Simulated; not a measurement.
**Bands of HgI**

```
CELL_PARAMETERS angstrom
-2.46000 2.46000 5.80500
2.46000 -2.46000 5.80500
2.46000 2.46000 -5.80500
ATOMIC_POSITIONS crystal
Hg 0.11600 0.11600 0.00000
Hg 0.88400 0.88400 0.00000
I 0.34700 0.34700 0.00000
I 0.65300 0.65300 0.00000
```

Atom numbers follow the list: Hg1, Hg2, I3, I4.

The cell comes from COD entry 1011078, which wasn't checked; take it as a given geometry. It is an old determination, and later ones may differ.

These are results of DFT, PBE, all-electron LAPW, Dirac equation with spin-orbit coupling, not measurements.

Settings: a Γ-centred 8×8×8 k mesh, Fermi–Dirac smearing of 0.02 eV, basis error target 0.5 meV/atom, no spin polarisation.

Points in fractions of the reciprocal vectors of this cell: Γ (0, 0, 0), X (0, 0, 0.5), P (0.25, 0.25, 0.25), N (0, 0.5, 0), M (0.5, 0.5, -0.5), S (0.295, 0.705, -0.295), S0 (-0.295, 0.295, 0.295). The path joins them by straight lines in the order Γ–X–P–N–Γ–M–S–S0–Γ; legs that retrace an earlier one aren't tabulated. Energies are in eV from the top of the valence band.

(1) Is there a gap?

(2) List the levels between -5 and 5 eV at the symmetry points.

## Answers

(1) 1.48 eV.

(2) 
Γ: -4.88 (×2), -4.76 (×2), -4.72 (×2), -4.71 (×2), -3.31 (×2), -3.05 (×2), -2.81 (×2), -1.97 (×2), -1.40 (×2), -1.31 (×2), -0.74 (×2), 3.10 (×2), 4.34 (×2)
X: -4.95 (×2), -4.78 (×2), -4.67 (×2), -4.60 (×2), -3.64 (×2), -3.16 (×2), -2.66 (×2), -2.46 (×2), -1.85 (×2), -1.60 (×2), -0.90 (×2), 2.84 (×2), 4.35 (×2)
P: -4.76 (×2), -4.67 (×2), -4.63 (×2), -3.41 (×2), -3.36 (×2), -2.91 (×2), -2.74 (×2), -1.35 (×2), -1.29 (×2), -0.50 (×2), 1.55 (×2), 4.71 (×2), 4.86 (×2)
N: -4.95 (×2), -4.77 (×2), -4.72 (×2), -4.21 (×2), -3.94 (×2), -1.34 (×2), -1.24 (×2), -0.71 (×2), -0.65 (×2), -0.06 (×2), 2.23 (×2), 3.04 (×2), 4.17 (×2), 4.47 (×2)
M: -4.88 (×2), -4.71 (×2), -4.57 (×2), -3.97 (×2), -2.66 (×2), -2.23 (×2), -1.89 (×2), -1.41 (×2), -0.51 (×2), -0.28 (×2), 2.43 (×2), 4.30 (×2)
S: -4.93 (×2), -4.77 (×2), -4.65 (×2), -4.38 (×2), -3.36 (×2), -2.06 (×2), -1.46 (×2), -0.76 (×2), -0.40 (×2), -0.06 (×2), 3.17 (×2), 3.37 (×2), 4.40 (×2), 4.43 (×2)
S0: -4.93 (×2), -4.77 (×2), -4.65 (×2), -4.38 (×2), -3.36 (×2), -2.06 (×2), -1.46 (×2), -0.76 (×2), -0.40 (×2), -0.06 (×2), 3.17 (×2), 3.37 (×2), 4.40 (×2), 4.43 (×2)

The run behind this (4 atoms in its input) took 31 min on one thread of Intel Xeon at 2.7 GHz, with a peak memory of 2.8 GiB. The command was `dft run input.yaml --threads 1 --pin off --max-ram 4096MiB --backend cpu --events-out ev --progress --plain --runs-dir out`. The host was shared, and the program was a development build.
